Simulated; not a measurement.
**Ba4Ta2O9: do the settings matter for the field gradients?**

Cell: a structure deposited in the COD, taken as it stands.

Space group P6_3/m (No. 176); a = 6.1885, c = 16.1277 Å, γ = 120.00°.

| site | Wyckoff | site symmetry | x | y | z |
| --- | --- | --- | --- | --- | --- |
| Ba1 | 2a | -6.. | 0.0000 | 0.0000 | 0.2500 |
| Ba3 | 4f | 3.. | 0.3333 | 0.6667 | 0.1193 |
| Ba7 | 2b | -3.. | 0.0000 | 0.0000 | 0.0000 |
| Ta | 4f | 3.. | 0.3333 | 0.6667 | 0.8426 |
| O13 | 6h | m.. | 0.5433 | 0.0459 | 0.2500 |
| O19 | 12i | 1 | 0.7831 | 0.6389 | 0.1045 |

One atom of each set is listed.

Reference run. Method: Kohn–Sham DFT, PBE, plane waves and PAW, scalar-relativistic, 420 eV cutoff, Γ-centred 4×4×2 k-points, Fermi–Dirac smearing 0.02 eV.

(1) The input is changed as follows: `basis.ecutwfc`: not typed → 250 eV; `scf.mixing.preconditioner`: not typed → ldos. What happens to V_zz (10²¹ V/m²) and η?

## Answers

(1) 

```
site  V_zz reference  η reference  V_zz changed  η changed
 Ba1            2.93         0.00          3.15       0.00
 Ba3            8.79         0.00          8.92       0.00
 Ba7          -16.89         0.00        -16.87       0.00
  Ta           15.34         0.00         15.22       0.00
 O13           -2.51         0.98          2.14       0.96
 O19           -2.57         0.44         -2.27       0.43
```

The largest change of V_zz along a kept axis is on O19, from -2.57 to -2.27. In per cent, |V_zz| changes by 0 to +7 on Ba, -1 on Ta, -12 on O (all sites that start above 0.5, bar those whose gradient vanishes or changes sign or whose main axis turns by over 40°). On O13 the largest principal value lies along another axis in the second run, so the two V_zz can't be compared directly. SCF iterations: 8 and 10. New warnings: cutoff below recommended. In the changed run the cutoff of 250 eV lies below the one recommended for these PAW files, so its values aren't converged ones.

On the reference run: The largest force is 1.7 eV/Å, so the atoms aren't at the calculated equilibrium and relaxing them would move these values. Without spin–orbit coupling the gradients at and beside Ta can be off by some per cent, at some sites by more. With these PAW files V_zz is typically within 2 to 3 % of all-electron values, but misses above 10 % occur on Ta.

Of two timed runs behind this (inputs of 30 atoms), the shorter needed 35 s of wall time and the longer 60 s, on one thread of Intel Xeon Platinum 8259CL (Skylake/Cascade Lake). Launch command: `dft run input.yaml --threads 1 --pin off --max-ram 3072MiB --backend cpu --events-out ev --progress --plain --runs-dir out`. The hosts were shared, so the times are rough. The program was a development build.
